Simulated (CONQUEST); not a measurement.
Crystal: ZrP2.

```
Zr P
1.0
     3.51690    0.00000    0.00000
     0.00000    6.50500    0.00000
     0.00000    0.00000    8.75700
Zr P
4 8
Direct
  0.75000 0.71962 0.16277
  0.25000 0.78038 0.66277
  0.75000 0.21962 0.33723
  0.25000 0.28038 0.83723
  0.75000 0.10920 0.03960
  0.25000 0.39080 0.53960
  0.75000 0.60920 0.46040
  0.25000 0.89080 0.96040
  0.75000 0.09510 0.64460
  0.25000 0.40490 0.14460
  0.75000 0.59510 0.85540
  0.25000 0.90490 0.35540
```

```yaml
Program: CONQUEST 1.3
Task: single point
Functional: PBE
Potentials_or_basis: PseudoDojo NC PBE, DZP, grid cutoff 120 Ha
k_mesh: 8 × 4 × 3
Occupations: fermi-dirac, width 0.05 eV
Spin: no spin polarisation
```

On this cell: pressure 2.2 GPa; largest force 0.227 eV/Å; band gap on the k mesh none (metal or under the smearing width).

The same run follows on a disturbed copy (atoms moved at random, drawn with an rms of 0.05 Å):

```
Zr P
1.0
     3.51690    0.00000    0.00000
     0.00000    6.50500    0.00000
     0.00000    0.00000    8.75700
Zr P
4 8
Direct
  0.75340 0.72108 0.16409
  0.25852 0.77641 0.66590
  0.74420 0.21521 0.34274
  0.24042 0.27708 0.83365
  0.75712 0.10674 0.03885
  0.24527 0.38927 0.53448
  0.76621 0.61394 0.46546
  0.25810 0.88682 0.95849
  0.74857 0.09576 0.64388
  0.25161 0.40146 0.14553
  0.75892 0.60341 0.85453
  0.24648 0.90208 0.35449
```

Problem. What changes?

Solution. The energy (extrapolated to zero smearing) moves by +9.9 meV/atom; pressure 2.4 GPa; largest force 0.945 eV/Å; band gap on the k mesh none (metal or under the smearing width).

Forces on the atoms (eV/Å):
```
Zr  -0.049 -0.319  0.002
Zr   0.037  0.376 -0.366
Zr   0.085  0.238 -0.910
Zr   0.456  0.225  0.231
P   -0.156  0.360  0.154
P    0.137 -0.099  0.756
P   -0.259 -0.044 -0.690
P   -0.091 -0.040  0.152
P    0.015 -0.120  0.041
P   -0.026  0.010 -0.042
P   -0.210 -0.594  0.353
P    0.052 -0.012  0.305
```

Stress tensor (GPa, compression positive):
```
2.72 0.26 0.42
0.26 1.35 0.19
0.42 0.19 3.09
```

Caveats: the basis of atomic orbitals isn't converged, which shifts pressures, moduli and gaps.

Cost: of two timed runs behind this (PBE single point), the shorter needed 2.6 min of wall time and the longer 4.2 min, on one thread of AMD EPYC 9B14 (Zen 4). Launch command: `OMP_NUM_THREADS=1 Conquest`. The hosts were shared with other jobs, which can slow a run.
